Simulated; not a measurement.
# An elastic constant from a strain scan in ZnSe

All numbers below come from DFT PBE, scalar-relativistic, plane waves, PAW. The runs took a 420 eV cutoff, a Γ-centred 8×8×8 mesh and Gaussian smearing (0.05 eV). No spin polarisation. Energies are free energies at this smearing, counted from the undisturbed cell; pressure is positive in compression.

The starting cell (relaxed at this level):

```
Zn Se
1.0
     0.00000    2.86592    2.86592
     2.86592    0.00000    2.86592
     2.86592    2.86592    0.00000
Zn Se
1 1
Cartesian
  0.0000 0.0000 0.0000
  4.2989 4.2989 4.2989
```

The cell is strained by ε times the Voigt pattern (0, 0, 0, 0, 0, 1) (xx, yy, zz, yz, xz, xy; engineering shear) with fractional coordinates fixed. The cell holds 2 atoms in V0 = 47.08 Å³. The stress column is τ = (1/V0) dE/dε, got from the stress tensor σ (compression positive) at each point as −det(1 + εP) σ : P(1 + εP)⁻¹, with P the pattern as a tensor.

| ε | ΔE (meV/atom) | τ (GPa) |
| --- | --- | --- |
| -0.0350 | 4.632 | -1.805 |
| -0.0300 | 3.401 | -1.545 |
| -0.0250 | 2.361 | -1.287 |
| -0.0200 | 1.508 | -1.029 |
| -0.0150 | 0.847 | -0.771 |
| -0.0100 | 0.378 | -0.514 |
| -0.0050 | 0.096 | -0.257 |
| 0.0000 | 0.000 | 0.000 |
| 0.0050 | 0.096 | 0.257 |
| 0.0100 | 0.378 | 0.514 |
| 0.0150 | 0.847 | 0.771 |
| 0.0200 | 1.508 | 1.029 |
| 0.0250 | 2.361 | 1.287 |
| 0.0300 | 3.401 | 1.545 |
| 0.0350 | 4.632 | 1.805 |
| 0.0400 | ? | ? |

Q: Which combination of elastic constants does this scan measure, and how large is it?

A: For small ε, τ = τ0 + Kε with K = pᵀCp, which for this pattern is C44 in the cubic axes. The parabola through τ at ε = -0.0050, 0 and 0.0050 has slope K = 51 GPa at zero. The energies per cell, E = NΔE, of the wider pair ε = ±0.0300 give K = 2[E(ε₊)/ε₊ − E(ε₋)/ε₋]/[(ε₊ − ε₋)V0] = 51 GPa, in agreement. These are clamped-ion values.

Q: Predict the withheld row at ε = 0.0400 from the harmonic law, and compare.

A: ΔE = V0(τ0 ε + Kε²/2)/N = 6.039 meV/atom and τ = 2.06 GPa. The calculation gives 6.051 meV/atom and 2.06 GPa, a miss of 0.2 % of the harmonic energy, so the harmonic law still holds here.

Forces appear on the atoms along this scan, and letting them relax would lower the energy and soften the response.

Timing: 9 of the runs behind this (PBE single point; inputs of 2 atoms) took 1.2 to 2.2 s of wall time each (median 2.1 s), on 1 to 2 threads of AMD EPYC 9R45 (Zen 5) or Arm Neoverse V2. Launch command of the longest: `dft run input.yaml --threads 1 --pin off --max-ram 2560MiB --backend cpu --events-out ev --progress --plain --runs-dir out`. The hosts were shared, so the times are rough. The program was a development build.
